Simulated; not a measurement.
All numbers below come from an electronic-structure code, DFT PBE, scalar-relativistic, plane waves, PAW. All cells share a 420 eV cutoff and Γ-centred k meshes spaced at most about 0.3 Å⁻¹ (about 0.25 or finer for metals, 2π included). Cells run with spin keep no moment; the others have no spin polarisation.

All energies are static (0 K, no zero-point motion).

Two forms of Cr3B4 were relaxed alike.

1.

```
Cr B
1.0
     2.96122    0.00000    0.00000
    -1.48061    2.56449    0.00000
     0.00000    0.00000    7.83323
Cr B
3 4
Direct
  0.00000 0.00000 0.36491
  0.00000 0.00000 0.63509
  0.00000 0.00000 0.00000
  0.33333 0.66667 0.80890
  0.33333 0.66667 0.19109
  0.66667 0.33333 0.19109
  0.66667 0.33333 0.80890
```

2.

```
Cr B
1.0
    -1.45928    1.46904    6.50950
     1.45928   -1.46904    6.50950
     1.45928    1.46904   -6.50950
Cr B
3 4
Direct
  0.81418 0.81418 0.00000
  0.18582 0.18582 0.00000
  0.50000 0.00000 0.50000
  0.64002 0.64002 0.00000
  0.35998 0.35998 0.00000
  0.06641 0.56641 0.50000
  0.93359 0.43359 0.50000
```

Question: Which is lower in energy, and by how much?

Answer: Cell 2 is lower, by 201 meV/atom. Cell 1 has space group P6/mmm (No. 191), 8.5 Å³/atom and no gap on its mesh; cell 2 has space group Immm (No. 71), 8.0 Å³/atom and no gap. Counting B atoms around Cr (those within 1.25 times the shortest such distance or 1.15 times the sum of covalent radii; a slash parts the counts of unlike sites), cell 1 has Cr 6/12 and cell 2 has Cr 7/12. Cell 1 holds B–B nets (shortest 1.71 Å); cell 2 holds B–B chains (shortest 1.73 Å). The denser one is the lower, and pressure would at first widen the difference. In cell 1, Cr on a site of symmetry 6mm is surrounded by 1 Cr at 2.12 Å and 6 B at 2.19 Å; around Cr on a site of symmetry 6/mmm lie 12 B at 2.27 Å; B is surrounded by 3 B at 1.71 Å and 6 Cr at 2.19–2.27 Å. In cell 2, around Cr on a site of symmetry mm2 lie 7 B at 2.13–2.27 Å; Cr on a site of symmetry mmm is surrounded by 12 B at 2.24–2.34 Å; B on its first site has 2 B at 1.75 Å and 7 Cr at 2.15–2.34 Å; 1 more site not described. Origin: cell 1, invented; cell 2, reached from a cell as deposited in COD.

A magnetic state wasn't ruled out in cells without spin, among them Immm. Cells relaxed within their symmetry can be saddle points.
